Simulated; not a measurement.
Runs of the program on NbC (Niobocarbide). The structure is cubic, space group Fm-3m (No. 225). Conventional cell: a = 4.469 Å, b = 4.469 Å, c = 4.469 Å, α = 90.00°, β = 90.00°, γ = 90.00°. Around Nb (site symmetry m-3m) lie 6 C at 2.23 Å. C (site symmetry m-3m) has 6 Nb at 2.23 Å as nearest neighbours.

| task | level | spin | cell | k mesh | points for each segment of the path | gap on the mesh (eV) | pressure (GPa) | relaxed volume (Å³/atom) |
| --- | --- | --- | --- | --- | --- | --- | --- | --- |
| band structure | PBEsol | off | as given | 10 × 10 × 10 | 14 | none | -4.1 | - |
| band structure | PBE | SOC, no magnetisation | as given | 7 × 7 × 7 | 14 | none | (a) | - |
| relaxation of cell and atoms | PBEsol | off | relaxed | 10 × 10 × 10 | - | none | 0.0 | (c) |
| band structure | PBE | off | as given | 10 × 10 × 10 | 14 | none | 3.2 | - |
| band structure | PBEsol | SOC, no magnetisation | as given | 7 × 7 × 7 | 14 | none | -4.0 | - |
| relaxation of cell and atoms | PBE | off | relaxed | 10 × 10 × 10 | - | none | 0.0 | 11.27 |
| band structure | LDA | off | as given | 10 × 10 × 10 | 14 | none | (b) | - |
| band structure | LDA | SOC, no magnetisation | as given | 7 × 7 × 7 | 14 | none | -8.9 | - |

Alike in all rows: potentials or basis built-in PAW; cutoff (eV) 420; smearing fermi-dirac 0.05 eV.

**Question.** Estimate the missing entries.

**Answer.** (a) 3.3; (b) -9.0; (c) 11.01.

Caveats: the PAW data sets come from PBE, with cores solved anew for the run's functional, which leaves a small shift of forces and pressure (some runs); the plane-wave basis is chosen anew once the cell has moved, so the energies of steps on either side of that aren't comparable (some runs).

A k mesh can miss the band edges, and rows without SOC leave out spin-orbit coupling on Nb.

A gap of «none» marks a metal or a gap under the smearing width.

Time and hardware: 8 timed runs behind this (inputs of 2 atoms) took 0.99 to 5.9 s of wall time each (median 2.3 s), on 2 threads of Arm Neoverse V2. Of these: PBE band structure, 0.99 s; PBEsol band structure, 1 s; PBE cell relaxation, 1.9 s; PBEsol cell relaxation, 2.8 s; LDA band structure with spin-orbit coupling, 4 s; PBEsol band structure with spin-orbit coupling, 5.9 s. Each time covers all that its run computed. The hosts were shared with other jobs. The program was a development build.
